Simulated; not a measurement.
## PbSe with Na replacing Pb: field gradients at two levels of theory

Cell: a supercell of PbSe (rock salt type, Fm-3m) built from a structure deposited in the COD, with the ions relaxed around the defect (PBE).

Space group Fm-3m (No. 225); a = 18.3639 Å.

| site | Wyckoff | site symmetry | x | y | z |
| --- | --- | --- | --- | --- | --- |
| Na | 4a | m-3m | 0.0000 | 0.0000 | 0.0000 |
| Pb2 | 48h | m.m2 | 0.1652 | 0.1652 | 0.0000 |
| Pb5 | 32f | .3m | 0.3337 | 0.1663 | 0.1663 |
| Pb15 | 24e | 4m.m | 0.5000 | 0.5000 | 0.3323 |
| Se28 | 32f | .3m | 0.1669 | 0.1669 | 0.1669 |
| Se30 | 24e | 4m.m | 0.5000 | 0.5000 | 0.1658 |
| Se32 | 48i | m.m2 | 0.5000 | 0.3328 | 0.3328 |
| Se41 | 4b | m-3m | 0.5000 | 0.5000 | 0.5000 |

One atom of each set is listed; the run and its k-mesh use a cell of 54 atoms with edges of 12.99, 12.99, 12.99 Å.

First run. Level of theory: DFT, PBE, plane waves and PAW, scalar-relativistic, 420 eV cutoff, Γ-centred 2×2×2 k-points, Fermi–Dirac smearing 0.01 eV, cell charge -1.

| site | V_zz (10²¹ V/m²) | η |
| --- | --- | --- |
| Na | 0.00 | – |
| Pb2 | 1.59 | 0.50 |
| Pb5 | 0.076 | 0.00 |
| Pb15 | -1.53 | 0.00 |
| Se28 | 0.49 | 0.00 |
| Se30 | -8.25 | 0.00 |
| Se32 | -1.08 | 0.79 |

Second run. The same atoms and settings, except that the functional is r2SCAN and the cutoff is 500 eV.

**Question.** Given the first result, estimate the second.

**Answer.** 

```
site   V_zz     η  change of V_zz
  Na   0.00     –            0.00
 Pb2   1.71  0.54           +0.12
 Pb5  0.062  0.00           -0.01
Pb15  -1.70  0.00           -0.17
Se28   0.46  0.00           -0.03
Se30  -8.10  0.00           +0.15
Se32  -1.08  0.82            0.00
```

The largest change of V_zz is on Pb15, from -1.53 to -1.70. In per cent, |V_zz| changes by +8 to +11 on Pb, -2 to 0 on Se (all sites that start above 0.5). Other sites without a gradient aren't listed.

The defect repeats with the cell of 54 atoms, so it feels its images: sites between two images don't show the values beside a lone defect, and zeros or small values of η there can come from the images' arrangement. The relaxation keeps the site symmetry m-3m of the start, so the impurity can't leave its site; a start off the site could end lower. A uniform background compensates the cell's charge. Spin–orbit coupling is left out, which by the program's warning shifts gradients at and beside heavy atoms such as Pb by some per cent, and by up to a factor of two.
For the first run: With a gap of 0.4 eV on this mesh, small gradients can still move by 0.1 × 10²¹ V/m² or more as the k-mesh gets denser.
For the second run: With a gap of 0.7 eV on this mesh, small gradients can still move by 0.1 × 10²¹ V/m² or more as the k-mesh gets denser.

Time and hardware: of two timed runs behind this (inputs of 54 atoms), the shorter needed 1.9 min of wall time and the longer 2 min, on 4 threads of Intel Xeon Platinum 8375C (Ice Lake). Launch command: `dft run input.yaml --threads 4 --pin off --max-ram 10240MiB --backend cpu --events-out ev --progress --plain --runs-dir out`. The hosts were shared, and the program was a development build.
